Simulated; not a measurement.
**Ca2ZnN2, a database entry at a rescaled volume**

```
CELL_PARAMETERS angstrom
0.00000 3.61824 0.00000
3.61824 0.00000 0.00000
1.80912 1.80912 -6.39050
ATOMIC_POSITIONS crystal
Zn 0.00000 0.00000 0.00000
Ca 0.33600 0.33600 0.32800
Ca 0.66400 0.66400 0.67200
N 0.14550 0.14550 0.70900
N 0.85450 0.85450 0.29100
```

The numbers come from plane-wave PAW DFT: PBE, no spin polarisation, 420 eV, 7×7×7 Γ-centred k points, fermi-dirac occupations (width 0.1 eV). Nothing was relaxed.

- Electronic structure: The gap is 0.80 eV, indirect (the least direct gap found is 0.91 eV). A semilocal functional usually gives too small a gap.
- Forces: The largest is on N5 (and as large on other atoms): 0.11 eV/Å, components (0.00, 0.00, 0.11). It makes 0° with the line to a nearest neighbour, Zn1 at 1.86 Å, pointing towards it.
- Contacts: Zn–N at 1.86 Å: least valence density 0.84 e/Å³ and ELF 0.38 there. Ca–N at 2.43 Å: least valence density 0.25 e/Å³ and ELF 0.11 there, a closed-shell (ionic or weak) contact. Both are smooth PAW fields, read partly inside the augmentation spheres.
- Stress: The pressure is -2.5 GPa (compression positive), so with the atoms held at these fractions the cell would first shrink. The principal stresses -4.1, -1.6, -1.6 GPa differ, so its shape would change too.

Origin: a database entry at a rescaled volume.

The run behind this (5 atoms in its input) took 34 s on one thread (processor not recorded). The program was a development build.
